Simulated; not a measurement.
Write the native input for the program that does the following.

* Task: relaxation of cell and atoms
* Functional: RPBE
* Potentials or basis: built-in PAW
* Cutoff: 420 eV (not typed: the program's choice for these potentials)
* k mesh: 9 × 9 × 4
* Occupations: fermi-dirac, width 0.05 eV
* Spin: no spin polarisation

Crystal: MoS2.

```
CELL_PARAMETERS angstrom
3.22746 0.00000 0.00000
-1.61373 2.79507 0.00000
0.00000 0.00000 6.31247
ATOMIC_POSITIONS crystal
Mo 0.00000 0.00000 0.50000
S 0.66667 0.33333 0.74468
S 0.33333 0.66667 0.25532
```

Measurements of this composition are mostly on another form, of space group No. 194.

The input as run:

input.yaml

```yaml
crystal:
  lattice:
    - [3.2274645616, 0.0, 0.0]
    - [-1.6137322808, 2.7950663001, 0.0]
    - [0.0, 0.0, 6.31247342]
  atoms:
    - { symbol: Mo, position: [0.0, 0.0, 0.5] }
    - { symbol: S, position: [0.6666666667, 0.3333333333, 0.74468068] }
    - { symbol: S, position: [0.3333333333, 0.6666666667, 0.25531932] }
hamiltonian:
  xc: rpbe
  pseudopotentials: { kind: paw }
kpoints:
  mp_grid: { grid: [9, 9, 4] }
scf:
  occupations: { method: fermi_dirac, width: 0.05 }
output:
  forces: true
  stress: true
relax:
  f_tol: 0.01
  max_steps: 40
  cell: { stress_tol: 0.05 }
```

Potentials or basis: built-in PAW.

Run with:

```bash
$ dft run input.yaml --threads 2 --pin off --max-ram 5632MiB --backend cpu --events-out ev --progress --plain --runs-dir out
```

Results of the run:

```
Relaxed volume                         : 24.07 Å³/atom
Relaxed cell                           : a = 3.225 Å, b = 3.225 Å, c = 8.018 Å, α = 90.00°, β = 90.00°, γ = 120.00°
Space group after relaxing (to 0.05 Å) : P-3m1 (No. 164)
Energy gained by relaxing              : 29.8 meV/atom
Ionic steps                            : 13
Pressure after relaxing                : 0.0 GPa
```

Caveat: the volume moved by over 15 %; the plane-wave basis is chosen anew once the cell has moved, so the energies of steps on either side of that aren't comparable; this functional lacks dispersion, which binds the layers, so the pressure and a relaxed spacing across them are unreliable, and here the layers came unbound; the PAW data sets come from PBE, with cores solved anew for the run's functional, which leaves a small shift of forces and pressure.

Wall time 46 s on 2 threads of Intel(R) Xeon(R) Processor @ 2.50GHz (Skylake/Cascade Lake) (shared host), peak memory 0.4 GiB.
